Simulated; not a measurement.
**TiRh: strain energy, fitted**

TiRh, P4/mmm, a = 2.926 Å, c = 3.370 Å. The structure is a COD entry; whether it is the stable form wasn't checked. The program: PBEsol, PAW, 420 eV, Γ-centred 18×18×16 mesh on 2 atoms, Gaussian smearing 0.10 eV; no spin polarisation. Series: shear of c along a, cell held, atoms fixed by symmetry; x is the strain in per cent (engineering shear). y is the free energy over the unstrained cell, V0 = 14.430 Å³/atom. Symmetry makes y even in x.

```tsv
x (%)	y (meV/atom)
0.0	0.00
1.0	0.25
2.0	?
3.0	2.28
4.0	4.09
6.0	9.37
```

Question: Fit y = c2 x² + c4 x⁴ to the other rows, turn c2 into a modulus, and predict the missing energy.

Answer: Least squares on the rows shown. y = 0.2516 x² + 0.0002425 x⁴. In eV per unit strain² c2 is 2.516; this is the shear stiffness (E = ½ C V0 γ²): 2 × 2.516 × 160.2 / (14.430) = 56 GPa. At x = 2.0 the fit asked for gives 1.01 meV/atom. The run gave 1.00 meV/atom, so the fit is 0.01 meV/atom too high, a small miss on the scale of the series.

Run times: 6 of the runs behind this (PBEsol single point; inputs of 2 atoms) took 8.8 to 75 s of wall time each (median 62 s), on one thread of Arm Neoverse N1 or Arm Neoverse V2. The hosts were shared with other jobs. The program was a development build.
